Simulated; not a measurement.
Input and command of a calculation (plane waves; scalar-relativistic PAW potentials unless the input names others):

```yaml
crystal:
  lattice:
    - [5.2056395032, 0.0, 0.0]
    - [-2.6028197516, 4.5082160527, 0.0]
    - [0.0, 0.0, 17.0196374678]
  atoms:
    - { symbol: Cs, position: [0.0, 0.0, 0.0], spin: 2.0 }
    - { symbol: Cs, position: [0.3333333333, 0.6666666667, 0.25] }
    - { symbol: Cs, position: [0.0, 0.0, 0.5] }
    - { symbol: Cs, position: [0.6666666667, 0.3333333333, 0.75] }
basis:
  ecutwfc: 420
kpoints:
  mp_grid: { grid: [12, 12, 4] }
hamiltonian:
  xc: pbesol
scf:
  occupations: { method: gaussian, width: 0.1 }
  max_iter: 50
output:
  forces: true
  eigenvalues: true
  stress: true
```

```bash
dft run input.yaml --threads 1 --pin off --max-ram 2560MiB --backend cpu --events-out ev --progress --plain --runs-dir out
```

Q: Will this input run?

A: The program refuses it, because of a moment without spin polarisation (crystal.atoms[0].spin: not typed → 2.0). Without that key it is accepted.

Abridged log:
```
Error: inconsistent input (magnetization.spin_polarized): false but per-atom `spin:`, `per_species`, `initial_magnetization`, `magnetic_field`, or `spin_locking` is set
```